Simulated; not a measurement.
# YCrO4 under changes of volume

One of the cells (13.174 Å³/atom); the others are scaled copies at fixed shape and fractional positions:

```
Y Cr O
1.0
    -3.55600    3.55600    3.12550
     3.55600   -3.55600    3.12550
     3.55600    3.55600   -3.12550
Y Cr O
2 2 8
Direct
  0.75000 0.25000 0.50000
  0.00000 0.00000 0.00000
  0.25000 0.75000 0.50000
  0.50000 0.50000 0.00000
  0.66800 0.85000 0.18200
  0.60000 0.91800 0.68200
  0.66800 0.48600 0.81800
  0.23600 0.91800 0.31800
  0.08200 0.76400 0.68200
  0.15000 0.33200 0.81800
  0.08200 0.40000 0.31800
  0.51400 0.33200 0.18200
```

```yaml
Program: an electronic-structure code
Functional: PBEsol
Potentials_or_basis: built-in PAW
Cutoff: "420 eV (not typed: the program's choice for these potentials)"
k_mesh: 6 × 6 × 6
Occupations: fermi-dirac, width 0.05 eV
Spin: collinear spin, ferromagnetic start
Starting_moments: "[0.0, 0.0, 3.0, 3.0, 0.0, 0.0, 0.0, 0.0, 0.0, 0.0, 0.0, 0.0] μB"
```

| volume (Å³/atom) | energy over the lowest point (meV/atom) | pressure (GPa) | moment (μB per cell) | largest force (eV/Å) |
| --- | --- | --- | --- | --- |
| 12.384 | 34.34 | 13.5 | 1.93 | 2.454 |
| 12.647 | ? | ? | ? | ? |
| 12.911 | 4.78 | 4.8 | 1.97 | 1.657 |
| 13.174 | 0.00 | 1.1 | 1.99 | 1.298 |
| 13.438 | 1.02 | -2.3 | 1.99 | 0.967 |
| 13.701 | 7.31 | -5.3 | 2.00 | 0.665 |
| 13.965 | 18.30 | -8.0 | 2.00 | 0.405 |

Problem. What does the run at 12.647 Å³/atom give?

Solution. Energy over the lowest point 16.00 meV/atom; pressure 8.9 GPa; moment 1.96 μB per cell; largest force 2.042 eV/Å.

Worked out: A Birch-Murnaghan fit of order 3 (a polynomial in V^(-2/3)) to the other rows has its minimum at 13.26 Å³/atom with B0 = V·E''(V) = 172 GPa and B' = 4.2 at fixed shape and positions, which overstates the stiffness. It gives 16.01 meV/atom at 12.647 Å³/atom, against the run's 16.00, and -dE/dV = 8.9 GPa, against 8.9. A parabola through the other rows of the moment, of slope 0.0783 μB per Å³/atom there, gives 1.95 μB, against the run's 1.96.

Energies are extrapolated to zero smearing.

Caveats: only a ferromagnetic start was run, and an antiferromagnetic order may lie lower in energy; the PAW data sets come from PBE, with cores solved anew for the run's functional, which leaves a small shift of forces and pressure; forces of over 1 eV/Å show positions far from the minimum, so gaps and moduli don't describe the material at rest (some runs).

Timing: 7 timed runs behind this (PBEsol single point; inputs of 12 atoms) took 12 to 17 s of wall time each (median 14 s), on 4 threads of Intel Xeon Platinum 8375C (Ice Lake). Launch command: `dft run input.yaml --threads 4 --pin off --max-ram 11264MiB --backend cpu --events-out ev --progress --plain --runs-dir out`. The hosts were shared, so the times are rough. The program was a development build.
